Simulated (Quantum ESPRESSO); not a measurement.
# TiMo under changes of volume

One of the cells (15.989 Å³/atom); the others are scaled copies at fixed shape and fractional positions:

```
Mo Ti
1.0
     1.59357   -2.36042    0.00000
     1.59357    2.36042    0.00000
     0.00000    0.00000    4.25072
Mo Ti
1 1
Cartesian
  0.0000 0.0000 0.0000
  1.5936 0.0000 2.1254
```

The cell comes from a database or a generator and needn't be the stable form of this composition.

| Quantity | Value |
| --- | --- |
| Program | Quantum ESPRESSO 7.5 |
| Functional | PBE |
| Potentials or basis | SSSP 1.3 efficiency PBE |
| Cutoff | 816 eV |
| Density cutoff | 5987 eV |
| k mesh | 10 × 10 × 6 |
| Occupations | fermi-dirac, width 0.05 eV |
| Spin | no spin polarisation |

```tsv
volume (Å³/atom)	energy over the lowest point (meV/atom)	pressure (GPa)
15.030	31.13	11.6
15.350	12.65	7.1
15.669	2.53	3.2
15.989	0.00	-0.5
16.309	4.37	-3.8
16.629	?	?
16.948	31.35	-9.5
```

**Question.** What does the run at 16.629 Å³/atom give?

**Answer.** Energy over the lowest point 15.01 meV/atom; pressure -6.8 GPa.

Worked out: A Birch-Murnaghan fit of order 3 (a polynomial in V^(-2/3)) to the other rows has its minimum at 15.94 Å³/atom with B0 = V·E''(V) = 175 GPa and B' = 3.7 at fixed shape and positions, which overstates the stiffness. It gives 15.03 meV/atom at 16.629 Å³/atom, against the run's 15.01, and -dE/dV = -6.8 GPa, against -6.8.

Energies are extrapolated to zero smearing.

Time and hardware: 7 timed runs behind this (PBE single point; inputs of 2 atoms) took 26 to 65 s of wall time each (median 44 s), on 2 MPI ranks of AMD EPYC 7R43 (Zen 3). Launch command: `OMP_NUM_THREADS=1 mpirun -n 2 pw.x -nk 2 -in pw.in > pw.out`. The hosts were shared, so the times are rough.
